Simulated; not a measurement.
The system is ScCu.

```xyz
2
Lattice="3.2560 0.0000 0.0000 0.0000 3.2560 0.0000 0.0000 0.0000 3.2560" Properties=species:S:1:pos:R:3 pbc="T T T"
Cu    0.0000    0.0000    0.0000
Sc    1.6280    1.6280    1.6280
```

| Item | Value |
| --- | --- |
| Program | unnamed code |
| Task | single point |
| Functional | PBE |
| Potentials or basis | all-electron LAPW, scalar-relativistic |
| Cutoff | 229 eV (chosen from the basis error) |
| Basis error allowed | 0.001 eV/atom |
| k mesh | 8 × 8 × 8 |
| Occupations | fermi-dirac, width 0.05 eV |
| Spin | no spin polarisation |

On this cell: pressure 0.2 GPa; largest force zero by symmetry; band gap on the k mesh none (metal or under the smearing width).

The same run follows on a disturbed copy (atoms moved at random, drawn with an rms of 0.05 Å):

```
Cu Sc
1.0
     3.25600    0.00000    0.00000
     0.00000    3.25600    0.00000
     0.00000    0.00000    3.25600
Cu Sc
1 1
Cartesian
  -0.0376 -0.0008 -0.0178
  1.5863 1.6204 1.6292
```

What does the disturbed cell give?

The energy (extrapolated to zero smearing) moves by +0.4 meV/atom; pressure 0.2 GPa; largest force 0.070 eV/Å; band gap on the k mesh none (metal or under the smearing width).

Forces in eV/Å, atoms in the order of the input:
```
Cu  -0.014 -0.023  0.064
Sc   0.014  0.023 -0.064
```

Run times: of two timed runs behind this (PBE single point; inputs of 2 atoms), the shorter took 11 s of wall time and the longer 95 s, on one thread of Intel Xeon Platinum 8259CL (Skylake/Cascade Lake). Launch command: `dft run input.yaml --threads 1 --pin off --max-ram 3072MiB --backend cpu --events-out ev --progress --plain --runs-dir out`. The hosts were shared with other jobs. The program was a development build.
